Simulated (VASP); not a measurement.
# TiH2 (I4/mmm) in VASP: further runs, part 3 of 7

VASP 6.6.1. The steps go on from the part before.

### 30 Equation of state, PBE, 7.47 Å³/atom

INCAR reads:

```
SYSTEM = TiH2
PREC = Accurate
ENCUT = 250
EDIFF = 1E-6
ISMEAR = -1
SIGMA = 0.15
LREAL = .FALSE.
LASPH = .TRUE.
NELM = 100
ALGO = Normal
ISIF = 2
LWAVE = .FALSE.
LCHARG = .FALSE.
GGA = PE
ADDGRID = .FALSE.
```

KPOINTS reads:

```
regular mesh
0
G
  8 8 8
  0 0 0
```

POSCAR reads:

```
TiH2
1.0
   -1.6123079588      1.6123079588      2.1546251362
    1.6123079588     -1.6123079588      2.1546251362
    1.6123079588      1.6123079588     -2.1546251362
Ti H
1 2
Direct
    0.0000000000      0.0000000000      0.0000000000
    0.2500000000      0.7500000000      0.5000000000
    0.7500000000      0.2500000000      0.5000000000
```

Potentials or basis: VASP PAW PBE potentials, release 64 (Ti_sv, H).

Started as:

```sh
$ cat potpaw_PBE.64/Ti_sv/POTCAR potpaw_PBE.64/H/POTCAR > POTCAR
$ mpirun -np 1 vasp_std > vasp.out
```

It took 5.2 s on 1 thread of AMD EPYC 7R13 (Zen 3), shared host; peak memory 0.08 GiB.

The run converged, but a check on its numbers failed (symmetry, net force, bounds or a known fault of this set-up), so they aren't taken as properties of the crystal.

Caveat: the cutoff lies under the usual one of these potentials, so the numbers hold a large basis-set error.

### 31 Equation of state, PBE, 7.03 Å³/atom

Changes to INCAR since step 30:

```diff
@@ -2,3 +2,3 @@
 PREC = Accurate
-ENCUT = 250
+ENCUT = 300
 EDIFF = 1E-6
```

KPOINTS is that of step 30.

POSCAR reads:

```
TiH2
1.0
   -1.5803726348      1.5803726348      2.1119480214
    1.5803726348     -1.5803726348      2.1119480214
    1.5803726348      1.5803726348     -2.1119480214
Ti H
1 2
Direct
    0.0000000000      0.0000000000      0.0000000000
    0.2500000000      0.7500000000      0.5000000000
    0.7500000000      0.2500000000      0.5000000000
```

Started as:

```sh
$ cat potpaw_PBE.64/Ti_sv/POTCAR potpaw_PBE.64/H/POTCAR > POTCAR
$ mpirun -np 1 vasp_std > vasp.out
```

It took 7.3 s on 1 thread of AMD EPYC 7R13 (Zen 3), shared host; peak memory 0.09 GiB.

These settings aren't checked as converged: the numbers below hold their error.

What came out:

```yaml
Free_energy: -16.0831 eV
Band_gap_on_the_k_mesh: none (metal or under the smearing width)
```

Caveat: the cutoff is under 1.25 times the usual one of these potentials, so pressure, stress and relaxed cells hold a basis-set (Pulay) error.

### 32 Equation of state, PBE, 7.47 Å³/atom

INCAR is that of step 31.

KPOINTS is that of step 31.

POSCAR reads:

```
TiH2
1.0
   -1.6123079588      1.6123079588      2.1546251362
    1.6123079588     -1.6123079588      2.1546251362
    1.6123079588      1.6123079588     -2.1546251362
Ti H
1 2
Direct
    0.0000000000      0.0000000000      0.0000000000
    0.2500000000      0.7500000000      0.5000000000
    0.7500000000      0.2500000000      0.5000000000
```

Started as:

```sh
$ cat potpaw_PBE.64/Ti_sv/POTCAR potpaw_PBE.64/H/POTCAR > POTCAR
$ mpirun -np 1 vasp_std > vasp.out
```

Wall time 6.3 s (1 thread of AMD EPYC 7R13 (Zen 3), shared host); peak memory 0.09 GiB.

These settings aren't checked as converged: the numbers below hold their error.

What came out:

* Free energy: -16.0816 eV
* Band gap on the k mesh: none (metal or under the smearing width)

Caveat: the cutoff is under 1.25 times the usual one of these potentials, so pressure, stress and relaxed cells hold a basis-set (Pulay) error.

### 33 Equation of state, PBE, 7.03 Å³/atom

Changes to INCAR since step 32:

```diff
@@ -2,3 +2,3 @@
 PREC = Accurate
-ENCUT = 300
+ENCUT = 350
 EDIFF = 1E-6
```

KPOINTS is that of step 32.

POSCAR reads:

```
TiH2
1.0
   -1.5803726348      1.5803726348      2.1119480214
    1.5803726348     -1.5803726348      2.1119480214
    1.5803726348      1.5803726348     -2.1119480214
Ti H
1 2
Direct
    0.0000000000      0.0000000000      0.0000000000
    0.2500000000      0.7500000000      0.5000000000
    0.7500000000      0.2500000000      0.5000000000
```

Potentials or basis: VASP PAW PBE potentials, release 64 (Ti_sv, H).

Started as:

```sh
$ cat potpaw_PBE.64/Ti_sv/POTCAR potpaw_PBE.64/H/POTCAR > POTCAR
$ mpirun -np 1 vasp_std > vasp.out
```

Run time: 8.8 s. Hardware: 1 thread of AMD EPYC 7R13 (Zen 3), shared host; peak memory 0.09 GiB.

These settings aren't checked as converged: the numbers below hold their error.

What came out:

* Free energy: -16.0932 eV
* Pressure: 2.0 GPa
* Band gap on the k mesh: none (metal or under the smearing width)

### 34 Equation of state, PBE, 7.47 Å³/atom

INCAR is that of step 33.

KPOINTS is that of step 33.

POSCAR reads:

```
TiH2
1.0
   -1.6123079588      1.6123079588      2.1546251362
    1.6123079588     -1.6123079588      2.1546251362
    1.6123079588      1.6123079588     -2.1546251362
Ti H
1 2
Direct
    0.0000000000      0.0000000000      0.0000000000
    0.2500000000      0.7500000000      0.5000000000
    0.7500000000      0.2500000000      0.5000000000
```

Started as:

```sh
$ cat potpaw_PBE.64/Ti_sv/POTCAR potpaw_PBE.64/H/POTCAR > POTCAR
$ mpirun -np 1 vasp_std > vasp.out
```

Run time: 8.7 s. Hardware: 1 thread of AMD EPYC 7R13 (Zen 3), shared host; peak memory 0.1 GiB.

These settings aren't checked as converged: the numbers below hold their error.

Results:

| Property | Result |
| --- | --- |
| Free energy | -16.0919 eV |
| Pressure | -6.0 GPa |
| Band gap on the k mesh | none (metal or under the smearing width) |

### 35 Equation of state, PBE, 7.03 Å³/atom

Changes to INCAR since step 34:

```diff
@@ -2,3 +2,3 @@
 PREC = Accurate
-ENCUT = 350
+ENCUT = 250
 EDIFF = 1E-6
```

KPOINTS reads:

```
regular mesh
0
G
  10 10 10
  0 0 0
```

POSCAR reads:

```
TiH2
1.0
   -1.5803726348      1.5803726348      2.1119480214
    1.5803726348     -1.5803726348      2.1119480214
    1.5803726348      1.5803726348     -2.1119480214
Ti H
1 2
Direct
    0.0000000000      0.0000000000      0.0000000000
    0.2500000000      0.7500000000      0.5000000000
    0.7500000000      0.2500000000      0.5000000000
```

Started as:

```sh
$ cat potpaw_PBE.64/Ti_sv/POTCAR potpaw_PBE.64/H/POTCAR > POTCAR
$ mpirun -np 1 vasp_std > vasp.out
```

Wall time 9.1 s (1 thread of AMD EPYC 7R13 (Zen 3), shared host); peak memory 0.09 GiB.

The run converged, but a check on its numbers failed (symmetry, net force, bounds or a known fault of this set-up), so they aren't taken as properties of the crystal.

Caveat: the cutoff lies under the usual one of these potentials, so the numbers hold a large basis-set error.

### 36 Equation of state, PBE, 7.47 Å³/atom

INCAR is that of step 35.

KPOINTS is that of step 35.

POSCAR reads:

```
TiH2
1.0
   -1.6123079588      1.6123079588      2.1546251362
    1.6123079588     -1.6123079588      2.1546251362
    1.6123079588      1.6123079588     -2.1546251362
Ti H
1 2
Direct
    0.0000000000      0.0000000000      0.0000000000
    0.2500000000      0.7500000000      0.5000000000
    0.7500000000      0.2500000000      0.5000000000
```

Potentials or basis: VASP PAW PBE potentials, release 64 (Ti_sv, H).

Started as:

```sh
$ cat potpaw_PBE.64/Ti_sv/POTCAR potpaw_PBE.64/H/POTCAR > POTCAR
$ mpirun -np 1 vasp_std > vasp.out
```

Run time: 11 s. Hardware: 1 thread of AMD EPYC 7R13 (Zen 3), shared host; peak memory 0.09 GiB.

The run converged, but a check on its numbers failed (symmetry, net force, bounds or a known fault of this set-up), so they aren't taken as properties of the crystal.

Caveat: the cutoff lies under the usual one of these potentials, so the numbers hold a large basis-set error.

### 37 Equation of state, PBE, 7.03 Å³/atom

Changes to INCAR since step 36:

```diff
@@ -2,3 +2,3 @@
 PREC = Accurate
-ENCUT = 250
+ENCUT = 400
 EDIFF = 1E-6
```

KPOINTS reads:

```
regular mesh
0
G
  8 8 8
  0 0 0
```

POSCAR reads:

```
TiH2
1.0
   -1.5803726348      1.5803726348      2.1119480214
    1.5803726348     -1.5803726348      2.1119480214
    1.5803726348      1.5803726348     -2.1119480214
Ti H
1 2
Direct
    0.0000000000      0.0000000000      0.0000000000
    0.2500000000      0.7500000000      0.5000000000
    0.7500000000      0.2500000000      0.5000000000
```

Started as:

```sh
$ cat potpaw_PBE.64/Ti_sv/POTCAR potpaw_PBE.64/H/POTCAR > POTCAR
$ mpirun -np 1 vasp_std > vasp.out
```

Run time: 8.6 s. Hardware: 1 thread of AMD EPYC 7R13 (Zen 3), shared host; peak memory 0.1 GiB.

The run converged, but some of its settings lie outside the range that counts as converged, so its numbers aren't taken as properties of the crystal.

What came out:

```yaml
Free_energy: -16.1063 eV
Pressure: 2.7 GPa
Band_gap_on_the_k_mesh: none (metal or under the smearing width)
```

### 38 Equation of state, PBE, 7.47 Å³/atom

INCAR is that of step 37.

KPOINTS is that of step 37.

POSCAR reads:

```
TiH2
1.0
   -1.6123079588      1.6123079588      2.1546251362
    1.6123079588     -1.6123079588      2.1546251362
    1.6123079588      1.6123079588     -2.1546251362
Ti H
1 2
Direct
    0.0000000000      0.0000000000      0.0000000000
    0.2500000000      0.7500000000      0.5000000000
    0.7500000000      0.2500000000      0.5000000000
```

Started as:

```sh
$ cat potpaw_PBE.64/Ti_sv/POTCAR potpaw_PBE.64/H/POTCAR > POTCAR
$ mpirun -np 1 vasp_std > vasp.out
```

Run time: 11 s. Hardware: 1 thread of AMD EPYC 7R13 (Zen 3), shared host; peak memory 0.1 GiB.

These settings aren't checked as converged: the numbers below hold their error.

Results:

```
Free energy            : -16.1058 eV
Pressure               : -5.4 GPa
Band gap on the k mesh : none (metal or under the smearing width)
```

### 39 Equation of state, PBE, 7.03 Å³/atom

Changes to INCAR since step 38:

```diff
@@ -5,3 +5,3 @@
 ISMEAR = -1
-SIGMA = 0.15
+SIGMA = 0.4
 LREAL = .FALSE.
```

KPOINTS is that of step 38.

POSCAR reads:

```
TiH2
1.0
   -1.5803726348      1.5803726348      2.1119480214
    1.5803726348     -1.5803726348      2.1119480214
    1.5803726348      1.5803726348     -2.1119480214
Ti H
1 2
Direct
    0.0000000000      0.0000000000      0.0000000000
    0.2500000000      0.7500000000      0.5000000000
    0.7500000000      0.2500000000      0.5000000000
```

Potentials or basis: VASP PAW PBE potentials, release 64 (Ti_sv, H).

Started as:

```sh
$ cat potpaw_PBE.64/Ti_sv/POTCAR potpaw_PBE.64/H/POTCAR > POTCAR
$ mpirun -np 1 vasp_std > vasp.out
```

Wall time 9.6 s (1 thread of AMD EPYC 7R13 (Zen 3), shared host); peak memory 0.1 GiB.

The run converged, but some of its settings lie outside the range that counts as converged, so its numbers aren't taken as properties of the crystal.

Results:

```yaml
Free_energy: -16.3809 eV
Pressure: 5.3 GPa
Band_gap_on_the_k_mesh: none (metal or under the smearing width)
```

### 40 Equation of state, PBE, 7.47 Å³/atom

INCAR is that of step 39.

KPOINTS is that of step 39.

POSCAR reads:

```
TiH2
1.0
   -1.6123079588      1.6123079588      2.1546251362
    1.6123079588     -1.6123079588      2.1546251362
    1.6123079588      1.6123079588     -2.1546251362
Ti H
1 2
Direct
    0.0000000000      0.0000000000      0.0000000000
    0.2500000000      0.7500000000      0.5000000000
    0.7500000000      0.2500000000      0.5000000000
```

Started as:

```sh
$ cat potpaw_PBE.64/Ti_sv/POTCAR potpaw_PBE.64/H/POTCAR > POTCAR
$ mpirun -np 1 vasp_std > vasp.out
```

It took 8.4 s on 1 thread of AMD EPYC 7R13 (Zen 3), shared host; peak memory 0.1 GiB.

The run converged, but some of its settings lie outside the range that counts as converged, so its numbers aren't taken as properties of the crystal.

What came out:

```
Free energy            : -16.4020 eV
Pressure               : -2.7 GPa
Band gap on the k mesh : none (metal or under the smearing width)
```

### 41 Equation of state, PBE, 7.03 Å³/atom

Changes to INCAR since step 40:

```diff
@@ -5,3 +5,3 @@
 ISMEAR = -1
-SIGMA = 0.4
+SIGMA = 0.2
 LREAL = .FALSE.
```

KPOINTS is that of step 40.

POSCAR reads:

```
TiH2
1.0
   -1.5803726348      1.5803726348      2.1119480214
    1.5803726348     -1.5803726348      2.1119480214
    1.5803726348      1.5803726348     -2.1119480214
Ti H
1 2
Direct
    0.0000000000      0.0000000000      0.0000000000
    0.2500000000      0.7500000000      0.5000000000
    0.7500000000      0.2500000000      0.5000000000
```

Started as:

```sh
$ cat potpaw_PBE.64/Ti_sv/POTCAR potpaw_PBE.64/H/POTCAR > POTCAR
$ mpirun -np 1 vasp_std > vasp.out
```

Wall time 8.1 s (1 thread of AMD EPYC 7R13 (Zen 3), shared host); peak memory 0.1 GiB.

These settings aren't checked as converged: the numbers below hold their error.

What came out:

- Free energy: -16.1428 eV
- Pressure: 3.0 GPa
- Band gap on the k mesh: none (metal or under the smearing width)

### 42 Equation of state, PBE, 7.47 Å³/atom

INCAR is that of step 41.

KPOINTS is that of step 41.

POSCAR reads:

```
TiH2
1.0
   -1.6123079588      1.6123079588      2.1546251362
    1.6123079588     -1.6123079588      2.1546251362
    1.6123079588      1.6123079588     -2.1546251362
Ti H
1 2
Direct
    0.0000000000      0.0000000000      0.0000000000
    0.2500000000      0.7500000000      0.5000000000
    0.7500000000      0.2500000000      0.5000000000
```

Potentials or basis: VASP PAW PBE potentials, release 64 (Ti_sv, H).

Started as:

```sh
$ cat potpaw_PBE.64/Ti_sv/POTCAR potpaw_PBE.64/H/POTCAR > POTCAR
$ mpirun -np 1 vasp_std > vasp.out
```

It took 8 s on 1 thread of AMD EPYC 7R13 (Zen 3), shared host; peak memory 0.1 GiB.

The run converged, but some of its settings lie outside the range that counts as converged, so its numbers aren't taken as properties of the crystal.

What came out:

```yaml
Free_energy: -16.1451 eV
Pressure: -5.1 GPa
Band_gap_on_the_k_mesh: none (metal or under the smearing width)
```

### 43 Equation of state, PBE, 7.03 Å³/atom

Changes to INCAR since step 42:

```diff
@@ -5,3 +5,3 @@
 ISMEAR = -1
-SIGMA = 0.2
+SIGMA = 0.1
 LREAL = .FALSE.
```

KPOINTS is that of step 42.

POSCAR reads:

```
TiH2
1.0
   -1.5803726348      1.5803726348      2.1119480214
    1.5803726348     -1.5803726348      2.1119480214
    1.5803726348      1.5803726348     -2.1119480214
Ti H
1 2
Direct
    0.0000000000      0.0000000000      0.0000000000
    0.2500000000      0.7500000000      0.5000000000
    0.7500000000      0.2500000000      0.5000000000
```

Started as:

```sh
$ cat potpaw_PBE.64/Ti_sv/POTCAR potpaw_PBE.64/H/POTCAR > POTCAR
$ mpirun -np 1 vasp_std > vasp.out
```

Run time: 7.9 s. Hardware: 1 thread of AMD EPYC 7R13 (Zen 3), shared host; peak memory 0.1 GiB.

The run converged, but some of its settings lie outside the range that counts as converged, so its numbers aren't taken as properties of the crystal.

Results:

- Free energy: -16.0792 eV
- Pressure: 2.4 GPa
- Band gap on the k mesh: none (metal or under the smearing width)

### 44 Equation of state, PBE, 7.47 Å³/atom

INCAR is that of step 43.

KPOINTS is that of step 43.

POSCAR reads:

```
TiH2
1.0
   -1.6123079588      1.6123079588      2.1546251362
    1.6123079588     -1.6123079588      2.1546251362
    1.6123079588      1.6123079588     -2.1546251362
Ti H
1 2
Direct
    0.0000000000      0.0000000000      0.0000000000
    0.2500000000      0.7500000000      0.5000000000
    0.7500000000      0.2500000000      0.5000000000
```

Started as:

```sh
$ cat potpaw_PBE.64/Ti_sv/POTCAR potpaw_PBE.64/H/POTCAR > POTCAR
$ mpirun -np 1 vasp_std > vasp.out
```

It took 8.2 s on 1 thread of AMD EPYC 7R13 (Zen 3), shared host; peak memory 0.1 GiB.

These settings aren't checked as converged: the numbers below hold their error.

Results:

| Quantity | Value |
| --- | --- |
| Free energy | -16.0766 eV |
| Pressure | -5.7 GPa |
| Band gap on the k mesh | none (metal or under the smearing width) |

### 45 Equation of state, PBE, 7.03 Å³/atom

Changes to INCAR since step 44:

```diff
@@ -5,3 +5,3 @@
 ISMEAR = -1
-SIGMA = 0.1
+SIGMA = 0.05
 LREAL = .FALSE.
```

KPOINTS is that of step 44.

POSCAR reads:

```
TiH2
1.0
   -1.5803726348      1.5803726348      2.1119480214
    1.5803726348     -1.5803726348      2.1119480214
    1.5803726348      1.5803726348     -2.1119480214
Ti H
1 2
Direct
    0.0000000000      0.0000000000      0.0000000000
    0.2500000000      0.7500000000      0.5000000000
    0.7500000000      0.2500000000      0.5000000000
```

Potentials or basis: VASP PAW PBE potentials, release 64 (Ti_sv, H).

Started as:

```sh
$ cat potpaw_PBE.64/Ti_sv/POTCAR potpaw_PBE.64/H/POTCAR > POTCAR
$ mpirun -np 1 vasp_std > vasp.out
```

Wall time 12 s (1 thread of AMD EPYC 7R13 (Zen 3), shared host); peak memory 0.1 GiB.

The run converged, but some of its settings lie outside the range that counts as converged, so its numbers aren't taken as properties of the crystal.

What came out:

- Free energy: -16.0621 eV
- Pressure: 2.2 GPa
- Band gap on the k mesh: none (metal or under the smearing width)

### 46 Equation of state, PBE, 7.47 Å³/atom

INCAR is that of step 45.

KPOINTS is that of step 45.

POSCAR reads:

```
TiH2
1.0
   -1.6123079588      1.6123079588      2.1546251362
    1.6123079588     -1.6123079588      2.1546251362
    1.6123079588      1.6123079588     -2.1546251362
Ti H
1 2
Direct
    0.0000000000      0.0000000000      0.0000000000
    0.2500000000      0.7500000000      0.5000000000
    0.7500000000      0.2500000000      0.5000000000
```

Started as:

```sh
$ cat potpaw_PBE.64/Ti_sv/POTCAR potpaw_PBE.64/H/POTCAR > POTCAR
$ mpirun -np 1 vasp_std > vasp.out
```

It took 10 s on 1 thread of AMD EPYC 7R13 (Zen 3), shared host; peak memory 0.1 GiB.

These settings aren't checked as converged: the numbers below hold their error.

What came out:

```
Free energy            : -16.0582 eV
Pressure               : -5.9 GPa
Band gap on the k mesh : none (metal or under the smearing width)
```

### 47 Equation of state, PBE, 7.03 Å³/atom

Changes to INCAR since step 46:

```diff
@@ -5,3 +5,3 @@
 ISMEAR = -1
-SIGMA = 0.05
+SIGMA = 0.02
 LREAL = .FALSE.
```

KPOINTS is that of step 46.

POSCAR reads:

```
TiH2
1.0
   -1.5803726348      1.5803726348      2.1119480214
    1.5803726348     -1.5803726348      2.1119480214
    1.5803726348      1.5803726348     -2.1119480214
Ti H
1 2
Direct
    0.0000000000      0.0000000000      0.0000000000
    0.2500000000      0.7500000000      0.5000000000
    0.7500000000      0.2500000000      0.5000000000
```

Started as:

```sh
$ cat potpaw_PBE.64/Ti_sv/POTCAR potpaw_PBE.64/H/POTCAR > POTCAR
$ mpirun -np 1 vasp_std > vasp.out
```

It took 7.7 s on 1 thread of AMD EPYC 7R13 (Zen 3), shared host; peak memory 0.1 GiB.

The run converged, but some of its settings lie outside the range that counts as converged, so its numbers aren't taken as properties of the crystal.

What came out:

| Item | Value |
| --- | --- |
| Free energy | -16.0571 eV |
| Pressure | 2.2 GPa |
| Band gap on the k mesh | none (metal or under the smearing width) |

### 48 Equation of state, PBE, 7.47 Å³/atom

INCAR is that of step 47.

KPOINTS is that of step 47.

POSCAR reads:

```
TiH2
1.0
   -1.6123079588      1.6123079588      2.1546251362
    1.6123079588     -1.6123079588      2.1546251362
    1.6123079588      1.6123079588     -2.1546251362
Ti H
1 2
Direct
    0.0000000000      0.0000000000      0.0000000000
    0.2500000000      0.7500000000      0.5000000000
    0.7500000000      0.2500000000      0.5000000000
```

Potentials or basis: VASP PAW PBE potentials, release 64 (Ti_sv, H).

Started as:

```sh
$ cat potpaw_PBE.64/Ti_sv/POTCAR potpaw_PBE.64/H/POTCAR > POTCAR
$ mpirun -np 1 vasp_std > vasp.out
```

Run time: 7.7 s. Hardware: 1 thread of AMD EPYC 7R13 (Zen 3), shared host; peak memory 0.1 GiB.

The run converged, but some of its settings lie outside the range that counts as converged, so its numbers aren't taken as properties of the crystal.

What came out:

```
Free energy            : -16.0528 eV
Pressure               : -5.9 GPa
Band gap on the k mesh : none (metal or under the smearing width)
```

(Continued in part 4 of 7.)
